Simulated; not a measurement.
LaCo4B with hamiltonian.xc, basis.ecutwfc changed

All numbers are calculated (r2SCAN, collinear spin, no spin-orbit coupling; PAW set soft_2, 500 eV, k-mesh 9×9×6), not measured. These are the settings of the reference run.

Cell:

```cif
data_structure
_symmetry_space_group_name_H-M 'P 1'
_symmetry_Int_Tables_number 1
_cell_length_a 5.1605
_cell_length_b 5.1605
_cell_length_c 6.7234
_cell_angle_alpha 90.000
_cell_angle_beta 90.000
_cell_angle_gamma 120.000
_cell_volume 155.06
loop_
_atom_site_label
_atom_site_type_symbol
_atom_site_fract_x
_atom_site_fract_y
_atom_site_fract_z
_atom_site_occupancy
B1 B 0.33333 0.66667 0.00000 1
B2 B 0.66667 0.33333 0.00000 1
Co1 Co 0.33333 0.66667 0.50000 1
Co2 Co 0.66667 0.33333 0.50000 1
Co3 Co 0.50000 0.00000 0.78873 1
Co4 Co 0.00000 0.50000 0.78873 1
Co5 Co 0.50000 0.50000 0.78873 1
Co6 Co 0.50000 0.00000 0.21127 1
Co7 Co 0.00000 0.50000 0.21127 1
Co8 Co 0.50000 0.50000 0.21127 1
La1 La 0.00000 0.00000 0.00000 1
La2 La 0.00000 0.00000 0.50000 1
```

The reference run of this cell is solved again as a single point with these keys changed:

| key | reference run | changed run |
| --- | --- | --- |
| hamiltonian.xc | r2scan | pbe |
| basis.ecutwfc | 500 | not typed |

Task: How far do the results move?

Result: 

```
               quantity  reference run  changed run
         pressure (GPa)            0.0          0.9
   largest force (eV/Å)           0.00         0.17
   gap on the mesh (eV)           0.00         0.00
moment of the cell (μB)           8.41         6.88
```

The Hamiltonian isn't the same, so energies aren't compared. It took 18 iterations.

Caveats: a single point, atoms not relaxed again.

Timing: of two timed runs behind this (inputs of 12 atoms), the shorter needed 25 s of wall time and the longer 3.8 min, on 8 threads of Arm Neoverse V1. For example: r2SCAN cell relaxation, 3.8 min. Launch command: `dft run input.yaml --threads 8 --pin off --max-ram 14336MiB --backend cpu --events-out ev --progress --plain --runs-dir out`. The hosts were shared with other jobs. The program was a development build.
